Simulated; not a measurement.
Runs of the program on Ga2O3. The typed cell holds 10 atoms: a = 5.322 Å, b = 5.322 Å, c = 5.322 Å, α = 55.82°, β = 55.82°, γ = 55.82°.

```tsv
level	gap on the mesh (eV)	pressure (GPa)	relaxed volume (Å³/atom)
PBE+D3(BJ)-ATM	(c)	0.0	9.91
PBE	2.41	0.0	10.06
PBE+D3(BJ)	2.58	0.0	(a)
PBE+D4	2.66	0.0	(b)
```

Alike in all rows: task relaxation of cell and atoms; potentials or basis built-in PAW; no spin polarisation; cell relaxed from: all atoms moved at random, sigma 0.15 Å a component; k mesh 7 × 7 × 7; cutoff (eV) 420; smearing fermi-dirac 0.05 eV.

Question: Estimate the missing entries.

Answer: (a) 9.89; (b) 9.82; (c) 2.56.

Caveats: odd divisions of the mesh miss points on the zone boundary, where band edges often lie, so the gap on the mesh can be too wide; the plane-wave basis is chosen anew once the cell has moved, so the energies of steps on either side of that aren't comparable.

A k mesh can miss the band edges, and the runs leave out spin-orbit coupling on Ga.

Run times: 4 timed runs behind this (inputs of 10 atoms) took 1.9 to 2 min of wall time each, on 4 threads of Intel Xeon 6975P-C (Granite Rapids). The hosts were shared, so the times are rough. The program was a development build.
